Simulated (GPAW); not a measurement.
The system is Ru.

```
CELL_PARAMETERS angstrom
2.70580 0.00000 0.00000
-1.35290 2.34329 0.00000
0.00000 0.00000 4.28190
ATOMIC_POSITIONS crystal
Ru 0.66667 0.33333 0.75000
Ru 0.33333 0.66667 0.25000
```

* Program: GPAW 26.7.0
* Task: relaxation of cell and atoms
* Functional: r2SCAN
* Dispersion: D3(BJ)
* Potentials or basis: GPAW PAW data sets (gpaw-data 1.2.1)
* Cutoff: 600 eV
* Basis: pw
* k mesh: 8 × 8 × 5
* Occupations: fermi-dirac, width 0.05 eV
* Spin: no spin polarisation

At the start: pressure -4.3 GPa; volume 13.57 Å³/atom.

Task: How do energy, volume and symmetry change on relaxing?

Result: Over 3 steps the energy falls by 2.2 meV/atom and the volume is 13.38 Å³/atom (-1.4 %); space group P6_3/mmc (No. 194, to 0.05 Å).

Step by step:
```
step  energy change (eV)  largest force (eV/Å)  pressure (GPa)  volume (Å³)
   1              0.0000                0.0001           -4.30        27.15
   2             -0.0030                0.0001           -2.52        27.00
   3             -0.0043                0.0001            0.40        26.77
```

Final structure:
```yaml
crystal:
  lattice:
    - [2.69465, 0.00000, 0.00000]
    - [-1.34732, 2.33363, 0.00000]
    - [0.00000, 0.00000, 4.25688]
  atoms:
    - { symbol: Ru, position: [0.66667, 0.33333, 0.75000] }
    - { symbol: Ru, position: [0.33333, 0.66667, 0.25000] }
```

Caveat: the real-space grid changes only in steps as the cell moves; the PAW data sets were made with another functional, which shifts forces and pressure a little; pairwise dispersion overbinds metals, which lowers pressure and volume.

Run time: the r2SCAN+D3(BJ) cell relaxation behind this (2 atoms in its input) needed 1.9 min of wall time on one thread of AMD EPYC 7B13 (Zen 3). The host was shared, so the time is rough.
